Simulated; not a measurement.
Method: DFT PBEsol, scalar-relativistic, plane waves, PAW.

Plane waves to 420 eV, a k mesh through Γ of 15×15×4 on the computed 4-atom cell and Gaussian smearing (0.10 eV); no spin polarisation.

Structure with the computed forces (eV/Å) in the last three columns:

```xyz
4
Lattice="3.3535 0.0000 0.0000 -1.6768 2.9042 0.0000 0.0000 0.0000 11.0328" Properties=species:S:1:pos:R:3:forces:R:3 pbc="T T T" pressure_GPa=-3.87
Y     1.6768    0.9681    9.6084    0.0000    0.0000   -0.6850
Y     0.0000    1.9362    1.4244    0.0000    0.0000    0.6850
Zn    0.0000    1.9362    6.8185    0.0000    0.0000   -0.0420
Zn    1.6768    0.9681    4.2143    0.0000    0.0000    0.0420
```

Stress tensor (GPa, compression positive):

```
-1.96  0.00  0.00
 0.00 -1.96  0.00
 0.00  0.00 -7.71
```

Time and hardware: the PBEsol single point behind this (4 atoms in its input) took 21 s (wall time) on one thread (processor not recorded). The program was a development build.
